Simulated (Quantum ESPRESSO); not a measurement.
# CuF2 under changes of volume

One of the cells (16.882 Å³/atom); the others are scaled copies at fixed shape and fractional positions:

```
Cu F
1.0
     3.74701    0.00000    0.00000
     0.00000    3.74701    0.00000
     0.00000    0.00000    3.60731
Cu F
1 2
Direct
  0.00000 0.00000 0.00000
  0.00000 0.50000 0.00000
  0.50000 0.00000 0.00000
```

The cell comes from a database or a generator and needn't be the stable form of this composition.

| Property | Result |
| --- | --- |
| Program | Quantum ESPRESSO 7.5 |
| Functional | r2SCAN |
| Potentials or basis | SG15 PBE 1.2 |
| Cutoff | 1197 eV |
| Density cutoff | 4789 eV |
| k mesh | 5 × 5 × 5 |
| Occupations | fermi-dirac, width 0.05 eV |
| Spin | no spin polarisation |

```tsv
volume (Å³/atom)	energy over the lowest point (meV/atom)	pressure (GPa)
15.869	1.35	1.5
16.207	0.00	-0.3
16.545	?	?
16.882	7.38	-3.2
17.220	15.36	-4.4
17.558	25.75	-5.5
17.895	38.29	-6.5
```

Task: What does the run at 16.545 Å³/atom give?

Result: Energy over the lowest point 2.15 meV/atom; pressure -1.8 GPa.

Worked out: A Birch-Murnaghan fit of order 3 (a polynomial in V^(-2/3)) to the other rows has its minimum at 16.16 Å³/atom with B0 = V·E''(V) = 80 GPa and B' = 4.8 at fixed shape and positions, which overstates the stiffness. It gives 2.15 meV/atom at 16.545 Å³/atom, against the run's 2.15, and -dE/dV = -1.8 GPa, against -1.8.

Energies are extrapolated to zero smearing.

Caveats: the potentials were made for another functional, which shifts forces and pressure; an odd number of electrons without spin polarisation forces a metal; a magnetic or distorted state may lie lower; the run has no spin polarisation.

Time and hardware: 7 timed runs behind this (r2SCAN single point; inputs of 3 atoms) needed 3.9 to 4.4 min of wall time each (median 4.3 min), on 2 MPI ranks of Arm Neoverse V1. Launch command: `OMP_NUM_THREADS=1 mpirun -n 2 pw.x -nk 2 -in pw.in > pw.out`. The hosts were shared with other jobs, which can slow a run.
